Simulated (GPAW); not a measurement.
# TiSi (Amm2) in GPAW: settings compared, part 2 of 2

GPAW 26.7.0. Earlier steps stand in the parts before.

## Step 4: Single point, RPBE

run.py

```python
from ase import Atoms
from ase.dft.bandgap import bandgap
from ase.io import write
from ase.units import GPa
from gpaw import GPAW, PW

atoms = Atoms(['Ti', 'Si'],
              cell=[[3.798949, 0.0, 0.0],
                    [0.0, 1.806697, 2.139481],
                    [0.0, -1.806697, 2.139481]],
              scaled_positions=[[0.0, 0.044836, 0.044836],
                                [0.5, 0.556664, 0.556664]],
              pbc=True)

calc = GPAW(mode=PW(600),
            xc='RPBE',
            kpts={'size': (7, 10, 10), 'gamma': True},
            occupations={'name': 'methfessel-paxton', 'order': 0, 'width': 0.1},
            nbands=18,
            convergence={'density': 1e-05, 'energy': 1e-05},
            maxiter=150,
            txt='gpaw.txt')
atoms.calc = calc
energy = atoms.get_potential_energy()
forces = atoms.get_forces()
stress = atoms.get_stress()
calc.write('gs.gpw')
write('result.traj', atoms)
print(f'Energy: {energy:.6f} eV')
print('Forces (eV/A):')
print(forces.round(4))
print('Stress (GPa):', (stress / GPa).round(3))
print('Fermi level:', round(calc.get_fermi_level(), 4), 'eV')
print(f'Gap: {bandgap(calc)[0]:.4f} eV, direct: {bandgap(calc, direct=True)[0]:.4f} eV')
```

Potentials or basis: the program's PAW data sets (release 1.2.1) made for this functional, pw.

Launch:

```
OMP_NUM_THREADS=1 python run.py
```

gpaw.txt:

```text
__  _  _
 | _ |_)|_||  |
 |__||  | ||/\| - 26.7.0

Input parameters:
  mode=PW(ecut=600.0),
  convergence={'density': 1e-05, 'energy': 1e-05},
  kpts=MonkhorstPack(size=(7, 10, 10), gamma=True),
  maxiter=150,
  nbands=18,
  occupations=Occupations(name='methfessel-paxton', order=0, width=0.1),
  xc=XC(name='RPBE')

Diagonalizing LCAO Hamiltonian
Converting LCAO to pw mode

           Si

       Ti

Atoms  # Å, Bohr magnetons
|   | symbol |        x |         y |        z |    initial magnetic moments |
|---|--------|----------|-----------|----------|-----------------------------|
| 0 |     Ti | 0.000000 | -0.000000 | 0.191852 | ( 0.0000,  0.0000,  0.0000) |
| 1 |     Si | 1.899474 |  0.000000 | 2.381944 | ( 0.0000,  0.0000,  0.0000) |

Unit cell  # Å
| periodic |        x |         y |        z |  lengths |    angles |
|----------|----------|-----------|----------|----------|-----------|
|      yes | 3.798949 |  0.000000 | 0.000000 | 3.798949 | 80.359223 |
|      yes | 0.000000 |  1.806697 | 2.139481 | 2.800274 | 90.000000 |
|      yes | 0.000000 | -1.806697 | 2.139481 | 2.800274 | 90.000000 |

Number of symmetries: 4
Symmetry operations  # r_c * U_cc + t_c -> r_c
|   | kind |            matrix            |
|---|------|------------------------------|
| 0 |  E   |  1, 0, 0,  0, 1, 0,  0, 0, 1 |
| 1 |  σ   |  1, 0, 0,  0, 0, 1,  0, 1, 0 |
| 2 |  σ   | -1, 0, 0,  0, 1, 0,  0, 0, 1 |
| 3 |  C2  | -1, 0, 0,  0, 0, 1,  0, 1, 0 |

BZ-sampling:
  Number of BZ points: 700
  Number of IBZ points: 124

  Monkhorst-Pack size: [7, 10, 10]
  Monkhorst-Pack shift: [0.0, 0.05, 0.05]

K-points  # in reciprocal-cell coordinates
|     |                                coordinates |     weight |
|-----|--------------------------------------------|------------|
|   0 | (  0.00000000,   0.00000000,   0.00000000) | 0.00142857 |
|   1 | (  0.00000000,   0.10000000,  -0.10000000) | 0.00285714 |
|   2 | (  0.00000000,   0.10000000,   0.00000000) | 0.00571429 |
|   3 | (  0.00000000,   0.10000000,   0.10000000) | 0.00285714 |
|   4 | (  0.00000000,   0.20000000,  -0.20000000) | 0.00285714 |
|   5 | (  0.00000000,   0.20000000,  -0.10000000) | 0.00571429 |
|   6 | (  0.00000000,   0.20000000,   0.00000000) | 0.00571429 |
|   7 | (  0.00000000,   0.20000000,   0.10000000) | 0.00571429 |
|   8 | (  0.00000000,   0.20000000,   0.20000000) | 0.00285714 |
|   9 | (  0.00000000,   0.30000000,  -0.30000000) | 0.00285714 |
| ... |                                            |            |
| 123 | (  0.42857143,   0.50000000,   0.50000000) | 0.00285714 |

Plane wave coefficients: 1005
Cutoff: 600.0 eV

Spin-components: 1 (collinear spins)
Bands:           18
Projectors:      11
Spin-degeneracy: 2
Datatype:        complex128

Parallelization:
  kpt:    1
  domain: 1
  band:   1

Density:
  Valence electrons: 16.0
  Components: 1
  Grid points: [24 16 16]
  Charge: 0.0  # |e|

Potential:
  Grid points: [24 16 16]

species:
  Ti:
    name:    Titanium
    Z:       22.0
    valence: 12
    core:    10
    charge:  0.0  # [|e|]
    compensation charges:
      type: gauss
      rc: 0.38  # [Å]
      lmax: 2
    cutoffs:
      filter: 2.23  # [Å]
      core: 1.02  # [Å]
    projectors
    | kind |    occ | energy [eV] | rcut [Å] |
    |------|--------|-------------|----------|
    |   3s |  2.000 |     -62.726 |    1.270 |
    |   4s |  2.000 |      -4.420 |    1.270 |
    |   3p |  6.000 |     -38.898 |    1.058 |
    |   4p |  0.000 |      -1.472 |    1.058 |
    |   3d |  2.000 |      -4.207 |    1.058 |
    |    d |        |      23.004 |    1.058 |

    Using partial waves for Ti as LCAO basis

  Si:
    name:    Silicon
    Z:       14.0
    valence: 4
    core:    10
    charge:  0.0  # [|e|]
    compensation charges:
      type: gauss
      rc: 0.33  # [Å]
      lmax: 2
    cutoffs:
      filter: 1.86  # [Å]
      core: 2.06  # [Å]
    projectors
    | kind |    occ | energy [eV] | rcut [Å] |
    |------|--------|-------------|----------|
    |   3s |  2.000 |     -10.793 |    1.058 |
    |   3p |  2.000 |      -4.075 |    1.058 |
    |    s |        |      16.418 |    1.058 |
    |    p |        |      23.136 |    1.058 |
    |    d |        |       0.000 |    1.058 |

    Using partial waves for Si as LCAO basis

Reference energy: -31118.526302  # eV

eigensolver:
  PPCG
  Converge bands: occupied
  niter=2

density mixing:
  MSR1-Mixer
  Pratt-step length: 0.05
  Maximum mixing coefficient: 0.75
  Old densities: 10
  SVD Regularization: 0.005
  Good broyden scale: 1.0
  Trust region scale: 1.0
  Backstep threshold: 4.0
  History deletion threshold: 6.0
  Fourier metric: weight=20.0, sigma=0.015

occupation numbers:
  Methfessel-Paxton:
    width: 0.1000  # eV
    order: 0

poisson solver:
  ecut: 4800.0  # eV

xc functional:
  name: RPBE with 2 nearest neighbor stencil

convergence criteria:
- Maximum integral of absolute [dens]ity change: 1e-05 electrons / valence electron
- Maximum [total energy] change in last 3 cyles: 1e-05 eV / valence electron
- Maximum integral of absolute [eigenst]ate change: 4e-08 eV^2 / valence electron
maximum number of iterations: 150

SCF iterations
|iter     | |      energy | eigst |  dens |
|---------|-|-------------|-------|-------|
|iter:   1| |  -12.497796 | +0.25 |       |
|iter:   2| |  -12.463687 | -2.75 | -1.22 |
|iter:   3| |  -12.350052 | -1.95 | -1.26 |
|iter:   4| |  -12.355816 | -3.01 | -1.78 |
|iter:   5| |  -12.358320 | -3.54 | -2.24 |
|iter:   6| |  -12.357321 | -4.25 | -2.44 |
|iter:   7| |  -12.357326 | -6.17 | -3.43 |
|iter:   8| |  -12.357328c| -6.87 | -3.79 |
|iter:   9| |  -12.357329c| -7.52c| -4.73 |
|iter:  10| |  -12.357329c| -8.26c| -5.57c|

Converged in 10 steps
Energy contributions relative to reference atoms: (reference = -31118.526302)

Energy contributions:
  Kinetic:          13.123478
  Coulomb:         -10.868473
  Zero:             -0.020933
  External:          0.000000
  Xc:              -14.588939
  Entropy:          -0.004923
  Spinorbit:         0.000000
  ----------------------------
  Free energy:     -12.359790
  Extrapolated:    -12.357329

dipole moment: (-12.049368, -0.000000, -10.942875)  # |e|*Ang

Fermi level: 9.864
Eigenvalues  # (at kpt = [0.000, 0.000, 0.000])
| band index |      eig [eV] | occ [0-2] |
|------------|---------------|-----------|
|          0 |       -46.934 |     2.000 |
|          1 |       -23.287 |     2.000 |
|          2 |       -22.882 |     2.000 |
|          3 |       -22.772 |     2.000 |
|          4 |        -1.784 |     2.000 |
|          5 |         7.539 |     2.000 |
[... 8 lines left out ...]
|         14 |        18.370 |     0.000 |
|         15 |        22.358 |     0.000 |
|        ... |               |           |
|         17 |        26.899 |     0.000 |

No gap
No difference between direct/indirect transitions

Forces  # eV/Ang
|       x |       y |        z |
|---------|---------|----------|
| 0.00000 | 0.00000 |  0.04982 |  # Ti   0
| 0.00000 | 0.00000 | -0.04979 |  # Si   1

Stress tensor  # eV/Ang^3
|         x |         y |         z |
|-----------|-----------|-----------|
| -0.022920 |  0.000000 |  0.000000 |
|  0.000000 | -0.020684 |  0.000000 |
|  0.000000 |  0.000000 | -0.009356 |

# Writing to gs.gpw (mode='')
```

Results:

```
Free energy            : -12.3598 eV
Pressure               : 2.8 GPa
Largest force          : 0.050 eV/Å
Band gap on the k mesh : none (metal or under the smearing width)
```

Forces in eV/Å, atoms in the order of the input:
```
Ti   0.000  0.000  0.050
Si   0.000  0.000 -0.050
```

## Step 5: Single point, revPBE

run.py

```python
from ase.dft.bandgap import bandgap
from ase.io import read, write
from ase.units import GPa
from gpaw import GPAW, PW

atoms = read('TiSi.xyz')

calc = GPAW(mode=PW(600),
            xc='revPBE',
            kpts={'size': (7, 10, 10), 'gamma': True},
            occupations={'name': 'methfessel-paxton', 'order': 0, 'width': 0.05},
            nbands=18,
            convergence={'density': 1e-05, 'energy': 1e-05},
            maxiter=150,
            txt='gpaw.txt')
atoms.calc = calc
energy = atoms.get_potential_energy()
forces = atoms.get_forces()
stress = atoms.get_stress()
calc.write('gs.gpw')
write('result.traj', atoms)
print(f'Energy: {energy:.6f} eV')
print('Forces (eV/A):')
print(forces.round(4))
print('Stress (GPa):', (stress / GPa).round(3))
print('Fermi level:', round(calc.get_fermi_level(), 4), 'eV')
print(f'Gap: {bandgap(calc)[0]:.4f} eV, direct: {bandgap(calc, direct=True)[0]:.4f} eV')
```

TiSi.xyz

```xyz
2
Lattice="3.7989490000 0.0000000000 0.0000000000 0.0000000000 1.8066970000 2.1394810000 0.0000000000 -1.8066970000 2.1394810000" Properties=species:S:1:pos:R:3 pbc="T T T"
Ti     0.0000000000      0.0000000000      0.1918515402
Si     1.8994745000      0.0000000000      2.3819441028
```

Launch:

```
OMP_NUM_THREADS=1 python run.py
```

It converged, with:

```yaml
Free_energy: -12.4903 eV
Pressure: 2.1 GPa
Largest_force: 0.049 eV/Å
Band_gap_on_the_k_mesh: none (metal or under the smearing width)
```

Forces on the atoms (eV/Å):
```
Ti   0.000  0.000  0.049
Si   0.000  0.000 -0.049
```

Stress tensor (GPa, compression positive):
```
2.84 0.00 0.00
0.00 2.49 0.00
0.00 0.00 0.89
```

Levels at points of the mesh, in eV from the Fermi level:
| k point | band 6 | band 7 | band 8 | band 9 | band 10 | band 11 |
| --- | --- | --- | --- | --- | --- | --- |
| (0.00, 0.00, 0.00) | -2.32 | -1.59 | -1.03 | 1.68 | 2.42 | 2.89 |
| (0.00, 0.50, 0.00) | -6.25 | -2.76 | -0.81 | 1.79 | 2.36 | 4.25 |
| (0.00, 0.50, 0.50) | -3.80 | -1.35 | -1.22 | -0.79 | -0.20 | 3.01 |

## Step 6: Overview

```csv
level,potentials or basis,smearing,gap on the mesh (eV),pressure (GPa),largest force (eV/Å)
PBE,"GPAW PAW data sets (gpaw-data 1.2.1), pw",fermi-dirac 0.05 eV,none,-0.1,0.05
PBE,"GPAW PAW data sets (gpaw-data 1.2.1), pw",gaussian 0.02 eV,none,-0.1,0.05
RPBE,"the program's PAW data sets (release 1.2.1) made for this functional, pw",gaussian 0.1 eV,none,2.8,0.05
revPBE,"the program's PAW data sets (release 1.2.1) made for this functional, pw",gaussian 0.05 eV,none,2.1,0.05
```

Alike in all rows: task single point; no spin polarisation; cell as given; k mesh 7 × 10 × 10; cutoff (eV) 600.

Absolute energies hang on the potentials; compare differences alone.
